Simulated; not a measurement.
# SrRh2: how well frozen cores do

Aim: solve SrRh2 at one geometry with LAPW, all electrons, PAW on the default files and all-electron PAW on datasets made for the crystal, and see where they agree.

The COD entry's cell or inner coordinates are ideal or old and differ from later refinements, so a difference from it is no clean test against experiment.

Method: DFT PBE, scalar-relativistic.

## Step 1: The starting structure

The structure is cubic, space group Fd-3m (No. 227). The conventional cell has a = 7.695 Å, b = 7.695 Å, c = 7.695 Å, α = 90.00°, β = 90.00°, γ = 90.00°. Around Sr (site symmetry -43m) lie 12 Rh at 3.19 Å and 4 Sr at 3.33 Å. Rh (site symmetry -3m) is surrounded by 6 Rh at 2.72 Å.

Structure file:

```xyz
6
Lattice="0.0000 3.8475 3.8475 3.8475 0.0000 3.8475 3.8475 3.8475 0.0000" Properties=species:S:1:pos:R:3 pbc="T T T"
Sr    3.8475    3.8475    3.8475
Sr    5.7713    5.7713    5.7713
Rh    0.9619    0.9619    0.9619
Rh    0.9619    2.8856    2.8856
Rh    2.8856    2.8856    0.9619
Rh    2.8856    0.9619    2.8856
```

Structure: COD 1523824, as refined from experiment and not relaxed.

Atoms are numbered in the order of the input: Sr1, Sr2, Rh3, Rh4, Rh5, Rh6.

## Step 2: LAPW, all electrons

File input.yaml:

```yaml
crystal:
  lattice:
    - [0.0, 3.8475, 3.8475]
    - [3.8475, 0.0, 3.8475]
    - [3.8475, 3.8475, 0.0]
  atoms:
    - { symbol: Sr, position: [0.5, 0.5, 0.5] }
    - { symbol: Sr, position: [0.75, 0.75, 0.75] }
    - { symbol: Rh, position: [0.125, 0.125, 0.125] }
    - { symbol: Rh, position: [0.625, 0.125, 0.125] }
    - { symbol: Rh, position: [0.125, 0.125, 0.625] }
    - { symbol: Rh, position: [0.125, 0.625, 0.125] }
kpoints:
  mp_grid: { grid: [8, 8, 8] }
  band_path:
    path:
      - [0.0, 0.0, 0.0]
      - [0.5, 0.0, 0.5]
      - [0.625, 0.25, 0.625]
      - [0.375, 0.375, 0.75]
      - [0.0, 0.0, 0.0]
      - [0.5, 0.5, 0.5]
      - [0.5, 0.25, 0.75]
      - [0.5, 0.0, 0.5]
    npoints: 8
scf:
  occupations: { method: fermi_dirac, width: 0.08 }
hamiltonian:
  xc: pbe
  pseudopotentials: { kind: all_electron, lapw: { basis_error: 0.001 } }
output:
  forces: true
  stress: true
  eigenvalues: true
  fatbands: true
  populations: true
  dos: { projected: true, de: 0.2, e_range: [-14, 8] }
```

Output:

```text
Sr: projections on atomic orbitals take those of the free atom 1s2 2s2 2p6 3s2 3p6 3d10 4s2 4p6 5s2, of charge +0.00 (hamiltonian.pseudopotentials.projection_atoms)
Rh: projections on atomic orbitals take those of the free atom 1s2 2s2 2p6 3s2 3p6 3d10 4s2 4p6 4d8 5s1, of charge +0.00 (hamiltonian.pseudopotentials.projection_atoms)
LAPW: plane waves up to 8.415 Å⁻¹, error target 1.0e-3 eV per atom; small_component_spin mean_spin; Sr in spheres of 1.360 Å, 28 of its electrons in bands, Dirac shells []; Rh in spheres of 1.360 Å, 27 of its electrons in bands, Dirac shells []
Engine: dft
Pseudopotentials: kind: all_electron
Pseudopotential: Sr, LAPW, valence charge 28, Koelling and Harmon's equation, gaussian nucleus
Pseudopotential: Rh, LAPW, valence charge 27, Koelling and Harmon's equation, gaussian nucleus
Functional definition: PBE
  parameter kappa = 0.804
  parameter beta = 0.06672455060314922
  exchange = pbe_x(kappa = kappa, mu = beta*pi^2/3)
  correlation = pbe_c(beta = beta)
Crystal: 6 atoms, lattice volume = 113.911 Å³
Basis set: ecut = 269.8063249148636 eV, 1139 PW (Γ), exchange–correlation at level 2
Bands: 99, of which v1, the nominal top of the filled ones, is band 82 counted from 1 (81 counted from 0)
Symmetry: 48 space group operations
Space group: Fd-3m (ITA 227), of the structure as read, at distance tolerance 4.8e-5 Å
k-points: 29 of 512
Non-local potential: Sr, projectors of the file, none
Non-local potential: Rh, projectors of the file, none
Initial density: superposition of atomic densities (chi_scale 0.1, normalization cell, long waves kept (reshape's long-wave potential 0.00 eV rms))
Initial wavefunctions: plane waves of lowest kinetic energy (no species holds an atomic orbital)
Functional: x = pbe(κ = 0.804, μ = 0.2195149727645171), c = pbe(β = 0.06672455060314922)
iter 1 solved again at ethr=1.19e-3 eV; its pass at ethr=1.00e-1 eV (dr2=1.96e0 eV) is discarded
SCF iter   1: F=—  HF=-693790.785150 eV  |F-HF|=—  |Δ(HF+E_count)|=         —  Δρ=3.40e-2  dr2=1.96e0  ethr=1.19e-3  ⟨swp⟩=2.0  Hψ=18074  notcnv=0
preconditioner: auto → Kerker (q_TF=auto, 2.899 Å⁻¹)  [metal: Δε(μ)=0.023 eV  Ē_g=10.253 eV  σ=0.080 eV  W_gap=0.07  n_scr=58 (ndim 8)  ℏωp=25.1 eV  f_vac=0.000  D(μ)=7.07/eV (n_scr^D=64)]
SCF iter   2: F=—  HF=-693790.627211 eV  |F-HF|=—  |Δ(HF+E_count)|=   1.58e-1  Δρ=2.68e-2  dr2=2.37e0  ethr=1.19e-3  ⟨swp⟩=3.0  Hψ=9059  notcnv=0
SCF iter   3: F=—  HF=-693788.912533 eV  |F-HF|=—  |Δ(HF+E_count)|=    1.71e0  Δρ=8.91e-3  dr2=1.97e-1  ethr=1.19e-3  ⟨swp⟩=2.0  Hψ=7888  notcnv=0
SCF iter   4: F=—  HF=-693788.878488 eV  |F-HF|=—  |Δ(HF+E_count)|=         —  Δρ=4.24e-3  dr2=7.09e-2  ethr=1.20e-4  ⟨swp⟩=2.0  Hψ=8534  notcnv=0
the basis was enlarged: its passes take 1.5 MiB over the memory plan, 2 of 2 planned eigensolver slots
SCF iter   5: F=—  HF=-693788.870973 eV  |F-HF|=—  |Δ(HF+E_count)|=   7.51e-3  Δρ=2.36e-3  dr2=1.34e-2  ethr=4.32e-5  ⟨swp⟩=2.0  Hψ=8521  notcnv=0
SCF iter   6: F=—  HF=-693788.867110 eV  |F-HF|=—  |Δ(HF+E_count)|=   3.86e-3  Δρ=6.32e-4  dr2=1.64e-3  ethr=8.16e-6  ⟨swp⟩=2.0  Hψ=8532  notcnv=0
SCF iter   7: F=—  HF=-693788.866740 eV  |F-HF|=—  |Δ(HF+E_count)|=   3.70e-4  Δρ=3.41e-4  dr2=3.55e-4  ethr=1.00e-6  ⟨swp⟩=2.0  Hψ=8533  notcnv=0
iter 8 solved again at ethr=6.94e-9 eV; its pass at ethr=2.17e-7 eV (dr2=1.14e-5 eV) is discarded
SCF iter   8: F=—  HF=-693788.866662 eV  |F-HF|=—  |Δ(HF+E_count)|=   7.80e-5  Δρ=9.78e-5  dr2=1.14e-5  ethr=6.94e-9  ⟨swp⟩=2.0  Hψ=14396  notcnv=0
SCF iter   9: F=—  HF=-693788.866665 eV  |F-HF|=—  |Δ(HF+E_count)|=   3.24e-6  Δρ=2.95e-5  dr2=1.09e-6  ethr=6.94e-9  ⟨swp⟩=2.7  Hψ=8554  notcnv=0
SCF iter  10: F=—  HF=-693788.866666 eV  |F-HF|=—  |Δ(HF+E_count)|=   1.70e-7  Δρ=2.02e-5  dr2=1.41e-6  ethr=6.62e-10  ⟨swp⟩=3.0  Hψ=8684  notcnv=0
SCF iter  11: F=-693788.866665 eV  HF=-693788.866665 eV  |F-HF|=9.21e-8  |Δ(HF+E_count)|=   4.15e-7  Δρ=6.47e-6  dr2=8.20e-8  ethr=6.62e-10  ⟨swp⟩=2.0  Hψ=8532  notcnv=0
SCF 1 converged in 11 iterations: F = -693788.866665 eV  dr2 = 8.20e-8
NSCF: frozen V_eff on 57 k-points
SCF converged after 11 iterations
Free energy (F): -693788.866665 eV
Harris-Foulkes:  -693788.866665 eV  (|F-HF|=9.21e-8)
Internal energy: -693788.727789 eV  (E = F + TS)
E sigma→0 (E₀):  -693788.797227 eV
Entropy (-TS):   -0.138877 eV (-23.146 meV/atom)
Fermi energy:    17.206378 eV
--- Per-component energies (eV) ---
  E_band       = -17851.453881
  E_kinetic    = 720657.257600
  E_xc         = -20853.240740
  E_electrostatic = -1393592.744649  (all electrons and nuclei)
  E_smearing   = -0.138877  (= −TS)
  E_closure    = 0.000000  (closes the sum)
  E_atoms      = -693755.087400  (free atoms, spherical and without spin; not in F)
  Σ components = -693788.866665   (vs F -693788.866665, Δ=0.00e0)
  Basis errors (estimates in eV, not in F): energy 2.5e-4 per atom: plane waves 2.2e-4 (1.2e-4 summed), levels above the bands 1.5e-55, relativity 6.9e-8, radial functions 3.7e-5, core shells 2.2e-7; eigenvalues (radial functions only) 1.4e-6; not estimated: angular momenta, meshes, grids; target (lapw.basis_error) 1.0e-3; muffin-tin radii Sr 1.360 Å, Rh 1.360 Å
--- Forces (eV/Å), atoms counted from 1 ---
  atom   1  Sr     0.00000000     0.00000000    -0.00000000
  atom   2  Sr     0.00000000     0.00000000     0.00000000
  atom   3  Rh    -0.00000000    -0.00000000    -0.00000000
  atom   4  Rh    -0.00000000    -0.00000000     0.00000000
  atom   5  Rh     0.00000000    -0.00000000     0.00000000
  atom   6  Rh    -0.00000000    -0.00000000     0.00000000
  max |Σ_I F_I| component: 1.85e-17 eV/Å
--- Stress (GPa, compression-positive) ---
        2.563863       0.000000       0.000000
        0.000000       2.563863       0.000000
        0.000000       0.000000       2.563863
  P = ⅓ Tr σ = 2.5639 GPa (25.639 kbar)
--- Band table (eV; the first three rows and the last of 29) ---
  k-point 0: bands = ["-309.4313", "-309.4313", "-278.6525", "-278.6525", "-278.6525", "-278.6525", "-278.6525", "-278.6525", "-278.6525", "-278.6525", "-278.6300", "-278.6300", "-278.6300", "-278.6300", "-278.5764", "-278.5764", "-278.5764", "-278.5764", "-278.5764", "-278.5764", "-278.5764", "-278.5764", "-231.8011", "-231.8011", "-231.8011", "-231.8011", "-231.8011", "-231.8011", "-103.7438", "-103.7438", "-103.7438", "-103.7438", "-103.7438", "-103.7438", "-103.7422", "-103.7422", "-103.7422", "-103.7422", "-60.5297", "-60.4640", "-60.4640", "-60.4640", "-28.9205", "-28.5488", "-28.5488", "-28.5488", "-28.3714", "-28.3714", "-28.2433", "-28.2433", "-28.2433", "-28.1804", "-28.1804", "-28.1804", "-17.0261", "-16.8178", "0.6196", "0.6196", "0.6196", "1.1433", "1.1433", "1.1433", "11.4062", "12.9463", "13.3256", "13.3256", "13.3256", "14.2095", "14.2095", "14.7658", "14.7658", "14.7658", "16.8012", "16.8012", "16.8012", "16.8738", "16.8738", "16.8738", "16.9497", "16.9497", "18.3906", "18.3906", "18.7181", "18.7181", "18.7181", "19.0622", "19.0622", "19.0622", "19.5340", "21.5244", "21.5244", "21.5244", "25.4223", "25.4223", "26.2708", "26.7623", "26.7623", "26.7623", "28.2159"]
  k-point 1: bands = ["-309.4313", "-309.4313", "-278.6525", "-278.6525", "-278.6525", "-278.6525", "-278.6525", "-278.6525", "-278.6525", "-278.6525", "-278.6300", "-278.6300", "-278.6300", "-278.6300", "-278.5764", "-278.5764", "-278.5764", "-278.5764", "-278.5764", "-278.5764", "-278.5764", "-278.5764", "-231.8011", "-231.8011", "-231.8011", "-231.8011", "-231.8011", "-231.8011", "-103.7438", "-103.7438", "-103.7438", "-103.7438", "-103.7438", "-103.7438", "-103.7422", "-103.7422", "-103.7422", "-103.7422", "-60.5278", "-60.4658", "-60.4640", "-60.4640", "-28.9073", "-28.5498", "-28.5438", "-28.5438", "-28.3684", "-28.3684", "-28.2566", "-28.2454", "-28.2454", "-28.1867", "-28.1867", "-28.1804", "-17.0198", "-16.8238", "0.6123", "0.6123", "0.6231", "1.1336", "1.1525", "1.1525", "11.5469", "13.0710", "13.3767", "13.4001", "13.4001", "14.2548", "14.2548", "14.6934", "14.7831", "14.7831", "16.6240", "16.6836", "16.6836", "16.7656", "16.7656", "16.8626", "16.9241", "16.9241", "18.0083", "18.0083", "18.6652", "18.7181", "18.8509", "18.8509", "19.1970", "19.5392", "19.5392", "21.4296", "21.4296", "21.9895", "25.2416", "25.2416", "26.4651", "26.7565", "26.7565", "26.8683", "27.3863"]
  k-point 2: bands = ["-309.4313", "-309.4313", "-278.6525", "-278.6525", "-278.6525", "-278.6525", "-278.6525", "-278.6525", "-278.6525", "-278.6525", "-278.6300", "-278.6300", "-278.6300", "-278.6300", "-278.5764", "-278.5764", "-278.5764", "-278.5764", "-278.5764", "-278.5764", "-278.5764", "-278.5764", "-231.8011", "-231.8011", "-231.8011", "-231.8011", "-231.8011", "-231.8011", "-103.7438", "-103.7438", "-103.7438", "-103.7438", "-103.7438", "-103.7438", "-103.7422", "-103.7422", "-103.7422", "-103.7422", "-60.5228", "-60.4709", "-60.4640", "-60.4640", "-28.8725", "-28.5530", "-28.5314", "-28.5314", "-28.3585", "-28.3585", "-28.2904", "-28.2541", "-28.2541", "-28.2011", "-28.2011", "-28.1804", "-17.0031", "-16.8401", "0.5957", "0.5957", "0.6178", "1.1263", "1.1734", "1.1734", "11.9137", "13.3860", "13.5538", "13.5878", "13.5878", "14.3962", "14.3962", "14.5356", "14.8614", "14.8614", "16.1545", "16.3253", "16.3253", "16.5309", "16.5309", "16.8357", "16.9016", "16.9016", "17.4098", "17.4098", "17.4611", "18.7179", "19.1721", "19.4416", "19.4416", "20.0316", "20.0316", "21.2159", "21.2159", "22.5080", "24.9374", "24.9374", "25.7851", "26.8015", "26.8847", "26.8847", "27.0766"]
  k-point 28: bands = ["-309.4313", "-309.4313", "-278.6525", "-278.6525", "-278.6525", "-278.6525", "-278.6525", "-278.6525", "-278.6525", "-278.6525", "-278.6300", "-278.6300", "-278.6300", "-278.6300", "-278.5764", "-278.5764", "-278.5764", "-278.5764", "-278.5764", "-278.5764", "-278.5764", "-278.5764", "-231.8011", "-231.8011", "-231.8011", "-231.8011", "-231.8011", "-231.8011", "-103.7438", "-103.7438", "-103.7438", "-103.7438", "-103.7438", "-103.7438", "-103.7422", "-103.7422", "-103.7422", "-103.7422", "-60.4969", "-60.4969", "-60.4640", "-60.4640", "-28.6955", "-28.6955", "-28.4720", "-28.4720", "-28.3510", "-28.3510", "-28.3085", "-28.3085", "-28.2480", "-28.2480", "-28.2226", "-28.2226", "-16.9210", "-16.9210", "0.4885", "0.4885", "0.8784", "0.8784", "1.2756", "1.2756", "13.5502", "13.5502", "14.1459", "14.1459", "14.4835", "14.4835", "14.5997", "14.5997", "15.2679", "15.2679", "15.3240", "15.3240", "15.7566", "15.7566", "15.8202", "15.8202", "16.5387", "16.5387", "16.5645", "16.5645", "17.4021", "17.4021", "18.7869", "18.7869", "21.0223", "21.0223", "21.3322", "21.3322", "22.5432", "22.5432", "23.8756", "23.8756", "24.1240", "24.1240", "27.1926", "27.1926", "27.6163"]
--- Löwdin populations: 6 sites ---
  site symbol       q [e]
     0     Sr     36.5118
     1     Sr     36.5118
     2     Rh     45.4964
     3     Rh     45.4964
     4     Rh     45.4964
     5     Rh     45.4964
  spilling = 0.003870 (of n_electrons = 256.000000)
```

It took 2 min on 2 threads, shared host.

This run gives: pressure 2.56 GPa; no gap.

At the corners of the path (eV, zero at the Fermi level):

| point | band 80 | band 81 | band 82 | band 83 | band 84 | band 85 | band 86 |
| --- | --- | --- | --- | --- | --- | --- | --- |
| Γ | -0.26 | 1.18 | 1.18 | 1.51 | 1.51 | 1.51 | 1.86 |
| X | -1.04 | -0.29 | -0.29 | -0.23 | -0.23 | 1.89 | 1.89 |
| U | -0.73 | -0.52 | -0.51 | -0.11 | 0.19 | 1.26 | 2.36 |
| K | -0.73 | -0.52 | -0.51 | -0.11 | 0.19 | 1.26 | 2.36 |
| Γ | -0.26 | 1.18 | 1.18 | 1.51 | 1.51 | 1.51 | 1.86 |
| L | -0.39 | -0.39 | -0.09 | -0.09 | 1.51 | 2.47 | 2.81 |
| W | -0.67 | -0.64 | -0.64 | 0.20 | 0.20 | 1.58 | 1.58 |
| X | -1.04 | -0.29 | -0.29 | -0.23 | -0.23 | 1.89 | 1.89 |

(Continued in part 2 of 2.)
